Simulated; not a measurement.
A plane-wave DFT run (scalar-relativistic PAW potentials unless the input names others): input and command.

```yaml
crystal:
  lattice:
    - [0.0, 2.7721143039, 2.7721143039]
    - [2.7721143039, 0.0, 2.7721143039]
    - [2.7721143039, 2.7721143039, 0.0]
  atoms:
    - { symbol: Ba, position: [0.0, 0.0, 0.0] }
    - { symbol: O, position: [0.5, 0.5, 0.5] }
basis:
  ecutwfc: 500
kpoints:
  mp_grid: { grid: [8, 8, 8] }
hamiltonian:
  xc: r2scan
scf:
  max_iter: 80
output:
  forces: true
  eigenvalues: true
  stress: true
```

```bash
dft run input.yaml --threads 1 --pin off --max-ram 2560MiB --backend cpu --events-out ev --progress --plain --runs-dir out
```

Question: What is wrong with this input?

Answer: The program refuses it, because of no occupation method (scf.occupations: {"method": "gaussian", "width": 0.02} → not typed). With the sound run's settings it is accepted.

Abridged log:
```
Error: YAML parse error: `scf.occupations.method` is required: fixed only where the cell keeps a band gap throughout the run, explicit beside scf.occupations.values (under evaluate: without them), else a smearing such as fermi_dirac (scf.occupations.width is optional; its entry in the input reference gives the default)
```